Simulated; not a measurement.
NiI2:

```
I Ni
1.0
     1.94600    1.12352    6.54467
    -1.94600    1.12352    6.54467
     0.00000   -2.24705    6.54467
I Ni
2 1
Direct
  0.75000 0.75000 0.75000
  0.25000 0.25000 0.25000
  0.00000 0.00000 0.00000
```

Base run:

| Property | Result |
| --- | --- |
| Program | unnamed code |
| Functional | r2SCAN0 form with a typed share of exact exchange |
| Potentials or basis | built-in PAW |
| Cutoff | 500 eV (not typed: the program's choice for these potentials) |
| k mesh | 5 × 5 × 5 |
| Occupations | fermi-dirac, width 0.05 eV |
| Spin | collinear spin, ferromagnetic start |
| Starting moments | [0.0, 0.0, 1.0] μB |

Its results: band gap on the k mesh 2.33 eV, indirect (least direct gap 2.54 eV); pressure 0.7 GPa; net moment 2.00 μB per cell; site moments I +0.16; Ni +1.57 μB; largest force 0.696 eV/Å.

Q: After a change of settings the same cell gave: band gap on the k mesh 5.90 eV, indirect (least direct gap 6.32 eV); pressure 1.7 GPa; net moment 2.00 μB per cell; site moments I +0.09; Ni +1.78 μB; largest force 0.524 eV/Å. Which change was it?
A. share of exact exchange from 0.15 to 0
B. share of exact exchange from 0.15 to 0.35
C. share of exact exchange from 0.15 to 0.5
D. functional from r2SCAN0 form with a typed share of exact exchange to r2SCAN0; share of exact exchange from 0.15 to 0.25

A: C.

Caveats: the magnetic or orbital state may not be the lowest; odd divisions of the mesh miss points on the zone boundary, where band edges often lie, so the gap on the mesh can be too wide; spin-orbit coupling is left out, which moves the levels of the heavy elements; the PAW data sets come from PBE, with cores solved anew for the run's functional, which leaves a small shift of forces and pressure; the thresholds are loose for stress.

Timing: 6 timed runs behind this (inputs of 3 atoms) took 19 s to 4.4 min of wall time each (median 3.4 min), on 2 threads of Arm Neoverse V2. For example: r2SCAN0 single point, 4 min. Launch command: `dft run input.yaml --threads 2 --pin off --max-ram 5632MiB --backend cpu --events-out ev --progress --plain --runs-dir out`. The hosts were shared with other jobs. The program was a development build.
